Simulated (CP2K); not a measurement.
## CoO under changes of volume

One of the cells (9.684 Å³/atom); the others are scaled copies at fixed shape and fractional positions:

```
Co O
1.0
     3.01440    0.00000    0.00000
     1.50720    2.61054    0.00000
     1.50720    0.87018    2.46124
Co O
1 1
Direct
  0.00000 0.00000 0.00000
  0.50000 0.50000 0.50000
```

| Item | Value |
| --- | --- |
| Program | CP2K 2026.2 |
| Functional | LDA |
| Potentials or basis | GTH_POTENTIALS Co GTH-PADE-q17, O GTH-PADE-q6; TZVP-MOLOPT-PBE-GTH basis |
| Density cutoff | 11565 eV |
| k mesh | 11 × 11 × 11 |
| Occupations | fermi-dirac, width 0.1 eV |
| Spin | collinear spin, ferromagnetic start |
| Starting moments | [2.0, 0.0] μB |

| volume (Å³/atom) | energy over the lowest point (meV/atom) | pressure (GPa) | moment (μB per cell) |
| --- | --- | --- | --- |
| 9.103 | 0.00 | -8.0 | 2.92 |
| 9.297 | 11.92 | -11.8 | 2.95 |
| 9.490 | 28.43 | -15.3 | 2.97 |
| 9.684 | ? | ? | ? |
| 9.878 | 73.58 | -21.4 | 2.99 |
| 10.071 | 101.36 | -23.9 | 2.99 |
| 10.265 | 132.09 | -26.2 | 2.99 |

Problem. What does the run at 9.684 Å³/atom give?

Solution. Energy over the lowest point 49.13 meV/atom; pressure -18.5 GPa; moment 2.98 μB per cell.

Worked out: A Birch-Murnaghan fit of order 3 (a polynomial in V^(-2/3)) to the other rows has no minimum within the range. It gives 49.15 meV/atom at 9.684 Å³/atom, against the run's 49.13, and -dE/dV = -18.7 GPa, against -18.5. A parabola through the other rows of the moment, of slope 0.0572 μB per Å³/atom there, gives 2.98 μB, against the run's 2.98.

Energies are extrapolated to zero smearing.

Caveats: the basis of atomic orbitals isn't converged, which shifts pressures, moduli and gaps; a cell with one magnetic atom can't hold antiferromagnetic order, which such compounds often take.

Timing: 7 timed runs behind this (LDA single point; inputs of 2 atoms) needed 2 to 6.5 min of wall time each (median 2.8 min), on one thread of Intel Xeon Platinum 8488C (Sapphire Rapids). Launch command: `OMP_NUM_THREADS=1 cp2k.psmp -i coo_eos.inp -o coo_eos.out`. The hosts were shared with other jobs.
